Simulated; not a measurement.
## SnP: convergence with k mesh

Input of the first run (k mesh 3 × 3 × 3); the others differ in this setting and in those tied to it:

input.yaml

```yaml
crystal:
  lattice:
    - [0.0, 2.7793363473, 2.7793363473]
    - [2.7793363473, 0.0, 2.7793363473]
    - [2.7793363473, 2.7793363473, 0.0]
  atoms:
    - { symbol: Sn, position: [0.5, 0.5, 0.5] }
    - { symbol: P, position: [0.0, 0.0, 0.0] }
hamiltonian:
  xc: pbe
  pseudopotentials: { kind: nc, accuracy: stringent }
kpoints:
  mp_grid: { grid: [3, 3, 3] }
scf:
  occupations: { method: gaussian, width: 0.05 }
output:
  forces: true
  stress: true
  eigenvalues: true
```

Potentials or basis: PseudoDojo stringent (PBE files).

Command:

```bash
$ dft run input.yaml --threads 2 --pin off --max-ram 5632MiB --backend cpu --events-out ev --progress --plain --runs-dir out
```

The cell comes from a database or a generator and needn't be the stable form of this composition.

Hardware: 2 threads of Arm Neoverse V2 (shared host).

Task: The values tried are 3 × 3 × 3, 4 × 4 × 4, 5 × 5 × 5, 6 × 6 × 6, 7 × 7 × 7, 9 × 9 × 9, 11 × 11 × 11, 14 × 14 × 14, loosest first. From which on does the energy stay within 1 meV/atom of the tightest run that finished?

Result: From 11 × 11 × 11 on.

| k mesh | energy less the tightest run, at zero smearing (meV/atom) | pressure (GPa) | SCF cycles | CPU time (s) | peak memory (GiB) |
| --- | --- | --- | --- | --- | --- |
| 3 × 3 × 3 | 139.03 | 3.51 | 10 | 1.1 | 0.33 |
| 4 × 4 × 4 | -21.11 | 1.14 | 7 | 1.4 | 0.34 |
| 5 × 5 × 5 | 18.05 | 0.99 | 7 | 1.6 | 0.35 |
| 6 × 6 × 6 | 20.15 | 1.13 | 7 | 2.2 | 0.38 |
| 7 × 7 × 7 | 24.03 | 1.28 | 7 | 2.7 | 0.39 |
| 9 × 9 × 9 | 17.23 | 1.60 | 7 | 4.4 | 0.42 |
| 11 × 11 × 11 | -0.28 | 1.44 | 7 | 6.6 | 0.47 |
| 14 × 14 × 14 | 0.00 | 1.38 | 7 | 12 | 0.58 |

Against the tightest run, the pressure stays within 0.1 GPa from 11 × 11 × 11 on. Meshes of other sizes hit other points, so gaps and Fermi surfaces needn't settle smoothly. The tightest run that finished is the yardstick and may itself not be fully converged.
